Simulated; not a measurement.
Rigid cleavage in MgZn2

These are results of DFT PBEsol, scalar-relativistic, plane waves, PAW, not measurements. Cutoff 420 eV, Γ-centred 11×11×5 k-points, Gaussian smearing of 0.15 eV. No spin polarisation. Energies are free energies at this smearing, counted from the undisturbed cell; pressure is positive in compression.

The starting cell (relaxed at this level; it needn't be the usual structure):

```xyz
12
Lattice="-2.4494 3.8029 0.0000 -2.4494 -3.8029 0.0000 0.0000 0.0000 10.6932" Properties=species:S:1:pos:R:3 pbc="T T T"
Mg   -2.4494   -1.0914    3.3416
Mg   -2.4494   -1.0914    8.6882
Mg   -2.4494    1.0914    0.6683
Mg   -2.4494    1.0914    6.0149
Zn   -2.4494   -1.5603    0.6683
Zn   -2.4494   -1.5603    6.0149
Zn    0.0000    0.0000    2.0050
Zn    0.0000    0.0000    7.3515
Zn   -2.4494    1.5603    3.3416
Zn   -2.4494    1.5603    8.6882
Zn    0.0000    0.0000    4.6783
Zn    0.0000    0.0000   10.0248
```

The cut lies on the cell's a–b face, a (0 0 1) plane (indices in the standard cell, whose axes needn't be the Cartesian ones shown) of area 18.63 Å², between layers 1.34 Å apart. Vector c is lengthened by d along the normal with the atoms' Cartesian places fixed: one unrelaxed cut a cell. The cell is metallic on the mesh throughout.

```
d (Å) energy (J/m²)
 0.00           0.00
 0.50           0.39
 1.00           0.96
 3.00           2.03
```

(1) Predict the traction dE/dd (GPa) at each point.

Results:

(1)
| d (Å) | traction dE/dd (GPa) |
| --- | --- |
| 0.00 | 0.4 |
| 0.50 | 11.5 |
| 1.00 | 10.5 |
| 3.00 | 1.6 |

Cost: 4 runs of about 20 core-minutes in all, on Arm Neoverse V2 (shared hosts).